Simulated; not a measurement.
Ga2AsP: the effect of functional

Crystal: Ga2AsP.

```xyz
4
Lattice="2.0037 1.1568 6.5431 -2.0037 1.1568 6.5431 0.0000 -2.3136 6.5431" Properties=species:S:1:pos:R:3 pbc="T T T"
As    0.0000    0.0000   17.1770
Ga    0.0000    0.0000    9.7658
Ga    0.0000    0.0000    0.0480
P     0.0000    0.0000    7.3606
```

The cell comes from a database or a generator and needn't be the stable form of this composition.

The cell isn't the ideal one: volume scaled by 1.06.

Alike in all runs:

| Quantity | Value |
| --- | --- |
| Program | unnamed code |
| Task | single point |
| Potentials or basis | built-in PAW |
| k mesh | 8 × 8 × 8 |
| Occupations | fermi-dirac, width 0.05 eV |
| Spin | no spin polarisation |

| functional | cutoff | gap on the mesh (eV) | pressure (GPa) | largest force (eV/Å) |
| --- | --- | --- | --- | --- |
| LDA | 420 eV (not typed: the program's choice for these potentials) | 0.37 | -6.1 | 0.03 |
| PBEsol | 420 eV (not typed: the program's choice for these potentials) | 0.51 | -4.2 | 0.02 |
| r2SCAN | 500 eV (not typed: the program's choice for these potentials) | ? | ? | ? |

**Question.** What does the run with functional r2SCAN give?

**Answer.** gap on the mesh 1.04 eV; pressure -4.1 GPa; largest force 0.03 eV/Å.

Caveats: the PAW data sets come from PBE, with cores solved anew for the run's functional, which leaves a small shift of forces and pressure.

A k mesh can miss the band edges.

Runs at the PBE level aren't shown here.

Wall times with 4 atoms in the input: LDA single point, 7.8 s; PBEsol single point, 12 s; r2SCAN single point, 21 s. They ran on one thread of Intel Xeon at 2.3 GHz. Launch command: `dft run input.yaml --threads 1 --pin off --max-ram 3584MiB --backend cpu --events-out ev --progress --plain --runs-dir out`. The times give a sense of scale, and aren't a controlled comparison. The hosts were shared, and the program was a development build.
